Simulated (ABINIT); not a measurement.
# TaN (Fm-3m) in ABINIT: a series of runs, part 2 of 2

ABINIT 10.8.3 (patched build). Earlier steps stand in the parts before.

**5. Equation of state, LDA-PZ**

The input, run.abi:

```
ndtset 7
getwfk -1
scalecart1 3*0.9795861087
scalecart2 3*0.9864848297
scalecart3 3*0.9932883884
scalecart4 3*1.0000000000
scalecart5 3*1.0066227096
scalecart6 3*1.0131594038
scalecart7 3*1.0196128224

pp_dirpath "./"
pseudos "Ta.LDA_PW-JTH.xml, N.LDA_PW-JTH.xml"

acell 3*1.0 Angstrom
rprim
     0.0000000000     2.2113230000     2.2113230000
     2.2113230000     0.0000000000     2.2113230000
     2.2113230000     2.2113230000     0.0000000000
ntypat 2
znucl 73 7
natom 2
typat 1 2
xred
     0.5000000000     0.5000000000     0.5000000000
     0.0000000000     0.0000000000     0.0000000000

ecut 680.284656 eV
pawecutdg 47.0

kptopt 1
ngkpt 10 10 10
nshiftk 1
shiftk 0.0 0.0 0.0

ixc 2

nband 13
occopt 3
tsmear 0.05 eV

nstep 100
tolvrs 1.0e-9

iomode 3
prtwf 1
prtden 0
prteig 0
prtebands 0
enunit 1
```

Potentials or basis: JTH PAW LDA v2.0.

Run with:

```
$ abinit run.abi > log 2>&1
```

run.abo:

```text
.Version 10.8.3 of ABINIT
 DATASET    1 : space group Fm -3 m (#225); Bravais cF (face-center cubic)
================================================================================
 Values of the parameters that define the memory need for DATASET  1.
     intxc =       0    ionmov =       0      iscf =      17    lmnmax =      18
     lnmax =       6     mgfft =      30  mpssoang =       3    mqgrid =    3001
     natom =       2  nloc_mem =       2    nspden =       1   nspinor =       1
    nsppol =       1      nsym =      48    n1xccc =       1    ntypat =       2
    occopt =       3   xclevel =       1
       mpw =         845          nfft =       27000          nkpt =          47
 PAW method is used; the additional fine FFT grid is defined by:
   mgfftf=        36    nfftf =     46656
================================================================================
================================================================================
[... 71 lines left out ...]
 DATASET    7 : space group Fm -3 m (#225); Bravais cF (face-center cubic)
================================================================================
 Values of the parameters that define the memory need for DATASET  7.
     intxc =       0    ionmov =       0      iscf =      17    lmnmax =      18
     lnmax =       6     mgfft =      30  mpssoang =       3    mqgrid =    3001
     natom =       2  nloc_mem =       2    nspden =       1   nspinor =       1
    nsppol =       1      nsym =      48    n1xccc =       1    ntypat =       2
    occopt =       3   xclevel =       1
       mpw =         938          nfft =       27000          nkpt =          47
 PAW method is used; the additional fine FFT grid is defined by:
   mgfftf=        40    nfftf =     64000
================================================================================
================================================================================

--------------------------------------------------------------------------------
------------- Echo of variables that govern the present computation ------------
--------------------------------------------------------------------------------
 -outvars: echo values of preprocessed input variables --------
            acell      1.8897261259E+00  1.8897261259E+00  1.8897261259E+00 Bohr
              amu      1.80947900E+02  1.40067400E+01
             ecut      2.50000000E+01 Hartree
           enunit           1
           getwfk          -1
              ixc           2
           jdtset        1    2    3    4    5    6    7
[... 153 lines left out ...]
 Shapefunction is SIN type: shapef(r)=[sin(pi*r/rshp)/(pi*r/rshp)]**2
 Radius for shape functions =  1.00243812
 Compensation charge density is not taken into account in XC energy/potential

   1.41668857E+03                                ecore*ucvol(ha*bohr**3)
--------------------------------------------------------------------------------

[... 1275 lines left out ...]
-Cartesian components of stress tensor (GPa)         [Pressure= -3.2909E+01 GPa]
- sigma(1 1)=  3.29086505E+01  sigma(3 2)=  0.00000000E+00
- sigma(2 2)=  3.29086505E+01  sigma(3 1)=  0.00000000E+00
- sigma(3 3)=  3.29086505E+01  sigma(2 1)=  0.00000000E+00

== END DATASET(S) ==============================================================
================================================================================

 -outvars: echo values of variables after computation  --------
            acell      1.8897261259E+00  1.8897261259E+00  1.8897261259E+00 Bohr
           etotal1    -6.9362309861E+01
           etotal2    -6.9362287933E+01
           etotal3    -6.9361530570E+01
           etotal4    -6.9360108795E+01
           etotal5    -6.9358098254E+01
           etotal6    -6.9355564864E+01
           etotal7    -6.9352564620E+01
            fcart1    -0.0000000000E+00 -0.0000000000E+00 -0.0000000000E+00
                      -0.0000000000E+00 -0.0000000000E+00 -0.0000000000E+00
            fcart2    -0.0000000000E+00 -0.0000000000E+00 -0.0000000000E+00
                      -0.0000000000E+00 -0.0000000000E+00 -0.0000000000E+00
            fcart3    -0.0000000000E+00 -0.0000000000E+00 -0.0000000000E+00
                      -0.0000000000E+00 -0.0000000000E+00 -0.0000000000E+00
            fcart4    -0.0000000000E+00 -0.0000000000E+00 -0.0000000000E+00
                      -0.0000000000E+00 -0.0000000000E+00 -0.0000000000E+00
            fcart5    -0.0000000000E+00 -0.0000000000E+00 -0.0000000000E+00
                      -0.0000000000E+00 -0.0000000000E+00 -0.0000000000E+00
[... 38 lines left out ...]
                       0.0000000000E+00  0.0000000000E+00  0.0000000000E+00
           xangst1     2.1661812926E+00  2.1661812926E+00  2.1661812926E+00
                       0.0000000000E+00  0.0000000000E+00  0.0000000000E+00
           xangst2     2.1814365931E+00  2.1814365931E+00  2.1814365931E+00
                       0.0000000000E+00  0.0000000000E+00  0.0000000000E+00
           xangst3     2.1964814589E+00  2.1964814589E+00  2.1964814589E+00
                       0.0000000000E+00  0.0000000000E+00  0.0000000000E+00
           xangst4     2.2113230000E+00  2.2113230000E+00  2.2113230000E+00
                       0.0000000000E+00  0.0000000000E+00  0.0000000000E+00
           xangst5     2.2259679501E+00  2.2259679501E+00  2.2259679501E+00
                       0.0000000000E+00  0.0000000000E+00  0.0000000000E+00
           xangst6     2.2404226923E+00  2.2404226923E+00  2.2404226923E+00
                       0.0000000000E+00  0.0000000000E+00  0.0000000000E+00
           xangst7     2.2546932853E+00  2.2546932853E+00  2.2546932853E+00
                       0.0000000000E+00  0.0000000000E+00  0.0000000000E+00
             xred      5.0000000000E-01  5.0000000000E-01  5.0000000000E-01
                       0.0000000000E+00  0.0000000000E+00  0.0000000000E+00
 Calculation completed.
```

What came out:

```yaml
Equilibrium_volume: 10.27 Å³/atom
Bulk_modulus: 377 GPa
Pressure_derivative_of_the_bulk_modulus: 4.5
```

Energy against volume, from the lowest point:
```csv
volume (Å³/atom),energy (meV/atom)
10.164,0.00
10.381,0.30
10.597,10.60
10.813,29.95
11.030,57.30
11.246,91.77
11.462,132.59
```

Caveat: the cutoff is too short for stress, so the log's stress isn't used; pressures at fixed basis lie under the slope of the energies.

**6. The runs side by side**

| task | level | potentials or basis | spin | cutoff (eV) | fine-grid cutoff | gap on the mesh (eV) | pressure (GPa) |
| --- | --- | --- | --- | --- | --- | --- | --- |
| band structure | PW91 | JTH PAW PBE v2.0 | off | 707 | 1306.15 eV | none | -1.5 |
| band structure | BLYP | JTH PAW PBE v2.0 | SOC, no magnetisation | 707 | 1306.15 eV | none | 10.7 |
| band structure | PBEsol | JTH PAW PBE v2.0 | off | 707 | 1306.15 eV | none | -10.5 |
| equation of state | LDA-PZ | JTH PAW LDA v2.0 | off | 680 | 1278.94 eV | - | - |

Alike in all rows: cell as given; k mesh 10 × 10 × 10; smearing fermi-dirac 0.05 eV.

Caveats: the PAW data sets were made with another functional, which shifts forces and pressure a little (some runs); spin-orbit coupling is left out, which moves the levels of the heavy elements (some runs); pressures at fixed basis lie under the slope of the energies (some runs).

Absolute energies hang on the potentials; compare differences alone.
